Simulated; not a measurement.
**Settings compared: KMnP**

Input:

```yaml
crystal:
  lattice:
    - [4.315302, 0.0, 0.0]
    - [0.0, 4.315302, 0.0]
    - [0.0, 0.0, 7.74029]
  atoms:
    - { symbol: Mn, position: [0.0, 0.0, 0.0] }
    - { symbol: Mn, position: [0.5, 0.5, 0.0] }
    - { symbol: K, position: [0.5, 0.0, 0.644] }
    - { symbol: K, position: [0.0, 0.5, 0.356] }
    - { symbol: P, position: [0.5, 0.0, 0.188] }
    - { symbol: P, position: [0.0, 0.5, 0.812] }
  symmetry: { tolerance: 0.0003 }
kpoints:
  mp_grid: { grid: [4, 4, 3], shift: [0, 0, 0] }
magnetization:
  spin_polarized: false
scf:
  occupations: { method: gaussian, width: 0.0105 }
hamiltonian:
  pseudopotentials: { kind: paw }
  xc: pbe
basis:
  ecutwfc: 420
output:
  forces: true
  stress: true
  eigenvalues: true
relax:
  max_steps: 40
  cell: {}
```

Run with:

```bash
dft run input.yaml --threads 1 --pin off --max-ram 2560MiB --backend cpu --events-out ev --progress --plain --runs-dir out
```

Origin of the cell: a database entry, scaled a little.

Output of this run (shortened):

```
Pseudopotentials: kind: paw
Pseudopotential: Mn, paw, valence charge 15, recommended cutoff 420 eV (normal), Mn.paw
Pseudopotential: K, paw, valence charge 9, recommended cutoff 420 eV (normal), K.paw
Pseudopotential: P, paw, valence charge 5, recommended cutoff 420 eV (normal), P.paw
Functional definition: PBE
  exchange = pbe_x(kappa = kappa, mu = beta*pi^2/3)
  correlation = pbe_c(beta = beta)
Crystal: 6 atoms, lattice volume = 144.138 Å³
Basis set: ecut = 420 eV, 2801 PW (Γ), exchange–correlation on 60×60×108 points (8 copies of the dense FFT grid, shifted against one another)
Bands: 35, of which v1, the nominal top of the filled ones, is band 29 counted from 1 (28 counted from 0)
Symmetry: 16 space group operations
Space group: P4/nmm (ITA 129), of the structure as read, at distance tolerance 1.6e-3 Å
[… 7 lines left out …]
Initial density: superposition of atomic densities (neutral atoms: chi_scale 0, normalization atom), corrected by the library's trained network
Functional: x = pbe(κ = 0.804, μ = 0.219515), c = pbe(β = 0.066725)
SCF iter   1: F=—  HF=-12383.873613 eV  Δρ=7.03e-3  dr2=4.16e-2
SCF iter   2: F=—  HF=-12383.873299 eV  Δρ=8.15e-3  dr2=3.18e-2  defer=15
SCF iter   3: F=—  HF=-12383.877303 eV  Δρ=1.01e-2  dr2=4.00e-2  defer=15
SCF iter   4: F=—  HF=-12383.870653 eV  Δρ=2.51e-3  dr2=2.80e-3  defer=15
SCF iter   5: F=—  HF=-12383.870068 eV  Δρ=1.22e-3  dr2=7.09e-4  defer=15
SCF iter   6: F=—  HF=-12383.869932 eV  Δρ=5.98e-4  dr2=2.39e-4  defer=15
SCF iter   7: F=—  HF=-12383.869892 eV  Δρ=2.36e-4  dr2=3.64e-5  defer=15
SCF iter   8: F=—  HF=-12383.869919 eV  Δρ=2.38e-4  dr2=2.24e-5  defer=15
SCF iter   9: F=—  HF=-12383.869914 eV  Δρ=9.73e-5  dr2=3.50e-6  defer=15
SCF iter  10: F=-12383.869913 eV  HF=-12383.869913 eV  Δρ=5.96e-6  dr2=4.94e-8
relax step   1: F+E_penalty+E_count = -12383.869913 eV  Δ(F+E_penalty+E_count) = +0.000e0 eV  max|allowed force component| = 2.656e0 eV/Å  Δτ_max = 0.0000 Å  P = -12.510 GPa  Ω = 144.138 Å³ […]
relax step   2: F+E_penalty+E_count = -12385.780443 eV  Δ(F+E_penalty+E_count) = -1.911e0 eV  max|allowed force component| = 1.549e0 eV/Å  Δτ_max = 0.1951 Å  P = -7.604 GPa  Ω = 128.918 Å³  e […]
relax step   3: F+E_penalty+E_count = -12386.274012 eV  Δ(F+E_penalty+E_count) = -4.936e-1 eV  max|allowed force component| = 5.933e-1 eV/Å  Δτ_max = 0.1949 Å  P = +3.992 GPa  Ω = 116.492 Å³ […]
relax step   4: F+E_penalty+E_count = -12386.366373 eV  Δ(F+E_penalty+E_count) = -9.236e-2 eV  max|allowed force component| = 5.510e-2 eV/Å  Δτ_max = 0.0349 Å  P = -0.342 GPa  Ω = 122.080 Å³ […]
relax step   5: F+E_penalty+E_count = -12386.427465 eV  Δ(F+E_penalty+E_count) = -6.109e-2 eV  max|allowed force component| = 1.858e-1 eV/Å  Δτ_max = 0.0471 Å  P = -0.266 GPa  Ω = 124.074 Å³ […]
[… 10 lines left out …]
relax step  16: F+E_penalty+E_count = -12386.822118 eV  Δ(F+E_penalty+E_count) = -2.148e-4 eV  max|allowed force component| = 4.791e-4 eV/Å  Δτ_max = 0.0016 Å  P = -0.005 GPa  Ω = 152.013 Å³ […]
relax step  17: F+E_penalty+E_count = -12386.826501 eV  Δ(F+E_penalty+E_count) = -4.383e-3 eV  max|allowed force component| = 1.587e-3 eV/Å  Δτ_max = 0.0000 Å  P = +0.055 GPa  Ω = 152.013 Å³  stress off target by 1.37e-1 GPa […]
relax step  18: F+E_penalty+E_count = -12386.826989 eV  Δ(F+E_penalty+E_count) = -4.886e-4 eV  max|allowed force component| = 4.183e-3 eV/Å  Δτ_max = 0.0124 Å  P = +0.015 GPa  Ω = 153.073 Å³ […]
relax step  19: F+E_penalty+E_count = -12386.826996 eV  Δ(F+E_penalty+E_count) = -6.274e-6 eV  max|allowed force component| = 1.586e-3 eV/Å  Δτ_max = 0.0032 Å  P = -0.001 GPa  Ω = 153.331 Å³ […]
relax step  20: F+E_penalty+E_count = -12386.827105 eV  Δ(F+E_penalty+E_count) = -1.093e-4 eV  max|allowed force component| = 1.576e-3 eV/Å  Δτ_max = 0.0000 Å  P = -0.001 GPa  Ω = 153.331 Å³  stress off target by 3.65e-3 GPa […]
SCF 20 converged in 9 iterations: F = -12386.827105 eV  dr2 = 1.96e-12
basis re-selected at this cell: Δ(F+E_penalty+E_count) = -1.093e-4 eV, ΔP = -0.001 GPa vs the last step (what re-selecting the basis moved, of the pressure what is left beyond the Pulay corre […]
SCF converged after 9 iterations
Free energy (F): -12386.827105 eV
Harris-Foulkes:  -12386.827105 eV  (|F-HF|=1.82e-12)
Internal energy: -12386.826024 eV  (E = F + TS)
E sigma→0 (E₀):  -12386.826565 eV
Entropy (-TS):   -0.001080 eV (-0.180 meV/atom)
Fermi energy:    6.646655 eV
--- Per-component energies (eV) ---
  E_band       = -892.477208
  E_kinetic    = 1273.075593
  E_local      = -12604.091041  (includes V_loc(G=0)·N_el)
  E_nonlocal   = 571.261737
  E_hartree    = 5642.006948
  E_xc         = -625.024599
  E_vxc        = -748.216933  (∫ρ·V_xc dr)
  E_paw        = -5300.758708  (= ΣΔE_a)
  E_vpaw       = -668.520353  (= ΣTr[D̂ρ^β])
  E_aug_tail   = -0.000020  (compensation charges beyond the density's cutoff)
  E_ewald      = -1343.295935
  E_smearing   = -0.001080  (= −TS)
  Σ components = -12386.827105   (vs F -12386.827105, Δ=0.00e0)
--- Forces (eV/Å), atoms counted from 1 ---
  atom   1  Mn     0.000000     0.000000    -0.000000
  atom   2  Mn    -0.000000     0.000000     0.000000
  atom   3  K     -0.000000     0.000000     0.000439
  atom   4  K      0.000000     0.000000    -0.000439
  atom   5  P      0.000000     0.000000     0.001576
  atom   6  P     -0.000000     0.000000    -0.001576
  max |Σ_I F_I| component: 0.00e0 eV/Å
--- Stress (GPa, compression-positive) ---
       -0.003647      -0.000000      -0.000000
       -0.000000      -0.003647      -0.000000
       -0.000000      -0.000000       0.002884
  P = ⅓ Tr σ = -0.0015 GPa (-0.015 kbar)
--- Relaxed structure (17 steps of the walk, 16 accepted, 3 SCFs on fresh bases) ---
  F+E_penalty+E_count = -12386.827105 eV   max|allowed force component| = 1.576e-3 eV/Å   (the final SCF, on the basis selected at the relaxed cell)
  cell:  # Å, volume = 153.3307 Å³
    - [3.847672, 0.0, 0.0]
    - [0.0, 3.847672, 0.0]
    - [0.0, 0.0, 10.356977]
  atoms:
    - { symbol: Mn, position: [0.0, 0.0, -1.494e-19] }
    - { symbol: Mn, position: [0.500000, 0.500000, -1.494e-19] }
    - { symbol: K, position: [0.500000, 0.0, 0.708576] }
    - { symbol: K, position: [0.0, 0.500000, 0.291424] }
    - { symbol: P, position: [0.500000, 0.0, 0.110904] }
    - { symbol: P, position: [0.0, 0.500000, 0.889096] }
```

The same input was run again with these changes:

1. `scf.mixing.algorithm` default → msr1; `scf.mixing.beta` default → 0.05; `kpoints.mp_grid.grid` [4, 4, 3] → [5, 5, 4]
2. `accuracy` default → high
3. `scf.mixing.preconditioner` default → kerker_dos
4. `relax.max_steps` 40 → 2; `scf.max_iter` default → 80

```tsv
run	end	SCF iterations	volume (Å³/atom)	max force component (eV/Å)	moment (μB)	ΔE(σ→0) (meV/atom)
base	converged	198	25.56	0.002	–	0
1	converged	284	25.13	0.000	–	-12.80
2	converged	195	25.56	0.002	–	0.00
3	converged	305	25.55	0.002	–	0.00
4	relaxation steps ran out	25	–	–	–	–
```

Energies are compared only where functional, datasets, charge and starting cell are the same.

Caveats of the base run: no spin polarisation, so a magnetic state may lie lower; the database entry stands far from equilibrium and may be faulty; the k mesh is coarse if the cell is a metal; the relaxation held the start's symmetry, so the end may be a saddle point.

Time of the base run: 93 s on 1 thread of Arm Neoverse V2 (shared host), peak memory 0.41 GiB, from the program's own first density.
